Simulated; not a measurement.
## AlSbO4: do energies and stresses tell the same story?

Level of theory: DFT PBE, scalar-relativistic, plane waves, PAW.

Settings: cutoff 420 eV, Γ-centred mesh 6×6×10 on the computed 6-atom cell, Gaussian smearing of 0.02 eV; no spin polarisation.

Relaxed cell: Cmmm, a = 6.354 Å, b = 6.551 Å, c = 3.050 Å, α = 90.00°, β = 90.00°, γ = 90.00°, 6 atoms in the primitive cell. Whether it is the stable form of this composition wasn't checked.

Energies at zero smearing and pressures from the stress tensor, at volumes with shape and atoms relaxed:
```tsv
V (Å³/atom)	E − E(first) (meV/atom)	P (GPa)
9.310	0.00	33.21
9.627	-54.99	22.62
9.944	-90.74	13.71
10.262	-110.26	6.24
10.579	-116.29	0.01
10.896	-111.12	-5.09
11.214	-96.92	-9.10
11.637	-67.58	-12.81
```

Check P = −dE/dV between neighbouring volumes, and get the bulk modulus from the pressures alone.

With 1 eV/Å³ = 160.2 GPa:
```csv
middle V (Å³/atom),−ΔE/ΔV (GPa),mean P (GPa)
9.468,27.763,27.916
9.786,18.046,18.163
10.103,9.852,9.973
10.420,3.046,3.124
10.738,-2.612,-2.541
11.055,-7.165,-7.095
11.425,-11.112,-10.956
```

The two differ by 0.16 GPa at most. The mean of two end pressures misses the average over a step by about ΔV² P″/12, up to 0.16 GPa here; with that taken off 0.02 GPa remains. Around V = 10.579 Å³/atom, the two neighbours give B = −V ΔP/ΔV = 10.579 × 11.33 / 0.635 = 188.8 GPa, against B0 = 183.2 GPa from the Birch–Murnaghan fit of the energies.

Cost: 9 runs of about 6.7 core-minutes in all, on Arm Neoverse V2 (shared hosts).